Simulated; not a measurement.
Crystal: Mg2Ge.

```xyz
3
Lattice="0.0000 3.1890 3.1890 3.1890 0.0000 3.1890 3.1890 3.1890 0.0000" Properties=species:S:1:pos:R:3 pbc="T T T"
Ge    0.0000    0.0000    0.0000
Mg    4.7835    4.7835    4.7835
Mg    1.5945    1.5945    1.5945
```

| Item | Value |
| --- | --- |
| Program | unnamed code |
| Task | relaxation of cell and atoms |
| Functional | BLYP |
| Dispersion | D3(BJ) |
| Potentials or basis | built-in PAW |
| Cutoff | 420 eV (not typed: the program's choice for these potentials) |
| k mesh | 7 × 7 × 7 |
| Occupations | fermi-dirac, width 0.05 eV |
| Spin | no spin polarisation |

At the start: volume 21.62 Å³/atom.

How do energy, volume and symmetry change on relaxing?

It ends after 5 steps and the volume is 20.24 Å³/atom (-6.4 %); space group Fm-3m (No. 225, to 0.05 Å).

Step by step:
| step | energy change (eV) | largest force (eV/Å) | volume (Å³) |
| --- | --- | --- | --- |
| 1 | 0.0000 | 0.0000 | 64.86 |
| 2 | -0.0443 | 0.0000 | 59.97 |
| 3 | -0.0459 | 0.0000 | 60.80 |
| 4 | -0.0459 | 0.0000 | 60.72 |
| 5 | -0.0456 | 0.0000 | 60.72 |

Final structure:
```xyz
3
Lattice="0.0000 3.1195 3.1195 3.1195 0.0000 3.1195 3.1195 3.1195 0.0000" Properties=species:S:1:pos:R:3 pbc="T T T"
Ge    0.0000    0.0000    0.0000
Mg    4.6793    4.6793    4.6793
Mg    1.5598    1.5598    1.5598
```

Caveat: the plane-wave basis is chosen anew once the cell has moved, so the energies of steps on either side of that aren't comparable; the PAW data sets come from PBE, with cores solved anew for the run's functional, which leaves a small shift of forces and pressure.

Time and hardware: a run of the BLYP+D3(BJ) cell relaxation behind this (3 atoms in its input) took 5.4 s of wall time on one thread of Intel Xeon at 2.3 GHz, with a peak memory of 0.36 GiB. Command: `dft run input.yaml --threads 1 --pin off --max-ram 3584MiB --backend cpu --events-out ev --progress --plain --runs-dir out`. The host was shared with other jobs. The program was a development build.
